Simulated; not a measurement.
Write a Python script for the DFT code, driven from Python that makes a charge-density difference against the sublattices of LiBe, space group Pm-3m. Settings (first run): PBE, PAW, cutoff 460 eV, 10×10×10 k-points, Fermi-Dirac smearing of 0.15 eV.

```xyz
2
Lattice="2.8112 0.0000 0.0000 0.0000 2.8112 0.0000 0.0000 0.0000 2.8112" Properties=species:S:1:pos:R:3 pbc="T T T"
Li    0.0000    0.0000    0.0000
Be    1.4056    1.4056    1.4056
```

Script `drho.py`:
```python
"""Density of LiBe less that of its sublattices."""

import warnings

import dft as az
import numpy as np

vectors0 = np.array([
    [2.811153, 0.0, 0.0],
    [0.0, 2.811153, 0.0],
    [0.0, 0.0, 2.811153],
])
sites = [
    ("Li", (0.0, 0.0, 0.0)),
    ("Be", (0.5, 0.5, 0.5)),
]


def build(cell):
    crystal = az.Crystal(lattice=az.Lattice.of(cell))
    for symbol, position in sites:
        crystal = crystal.atom(symbol, position)
    return crystal


def main() -> None:
    warnings.simplefilter("ignore", az.DeckWarning)

    # one cutoff and one grid for all runs, so that the fields can be subtracted
    def solve(crystal):
        return (
            crystal.calculation()
            .functional("PBE")
            .occupations(az.OccupationsMethod.FERMI_DIRAC, width=0.15)
            .basis(460, grid_basis="typed")
            .kpoints(10, 10, 10)
            .density()
            .run(threads=1)
        )


    whole = solve(build(vectors0))
    difference = whole.density().channels[0].density_e_per_ang3.copy()
    binding = whole.report["free_energy_ev"]
    for element in ["Li", "Be"]:
        part = az.Crystal(lattice=az.Lattice.of(vectors0))
        for symbol, position in sites:
            if symbol == element:
                part = part.atom(symbol, position)
        alone = solve(part)
        difference -= alone.density().channels[0].density_e_per_ang3
        binding -= alone.report["free_energy_ev"]
        print(f"{element} sublattice: {alone.report['n_electrons']:g} electrons, {alone.report['n_iterations']} iterations")

    voxel = abs(np.linalg.det(vectors0)) / difference.size
    print(f"energy of the crystal less its unpolarised sublattices: {binding / len(sites):.4f} eV/atom")
    print(f"net charge of the difference {difference.sum() * voxel:.5f} e, charge rearranged {0.5 * np.abs(difference).sum() * voxel:.3f} e")
    print(f"extremes {difference.min():.4f} and {difference.max():.4f} e/A^3")
    for (symbol, position) in sites:
        index = tuple(int(round(p * n)) % n for p, n in zip(position, difference.shape))
        print(f"  change of the pseudo-density at the grid point nearest {symbol}: {difference[index]:+.4f} e/A^3")
    profile = difference.mean(axis=(0, 1))
    print("planar mean along the third vector:", np.round(profile[:: max(len(profile) // 12, 1)], 4))


if __name__ == "__main__":
    main()
```

```console
$ python drho.py
Li sublattice: 3 electrons, 6 iterations
Be sublattice: 2 electrons, 6 iterations
energy of the crystal less its unpolarised sublattices: -0.6947 eV/atom
net charge of the difference -0.00000 e, charge rearranged 0.031 e
extremes -0.0364 and 0.0028 e/A^3
  change of the pseudo-density at the grid point nearest Li: -0.0009 e/A^3
  change of the pseudo-density at the grid point nearest Be: -0.0364 e/A^3
planar mean along the third vector: [-0.0021 -0.002  -0.0016 -0.0008  0.0001  0.001   0.0014  0.0014  0.001
  0.0004  0.0001  0.0004  0.001   0.0014  0.0014  0.001   0.0001 -0.0008
 -0.0016 -0.002 ]
```

The mesh is modest for a metal, so energies can be off by several to tens of meV an atom and pressures by half a GPa or more; differences at equal mesh fare better. Densities and potentials on the grid are those of the valence electrons, and inside the cores they hang on the potentials used. This cell is a computed structure, which may not be the phase found in nature. Charge moved counts every rearrangement, bonding and polarisation too, and is no transfer between atoms; the bare sublattices are artificial references. Values near the nuclei depend on the potentials. Timing: 1.7 s on 1 thread of Arm Neoverse V2, on a shared host, peak memory 0.32 GiB.
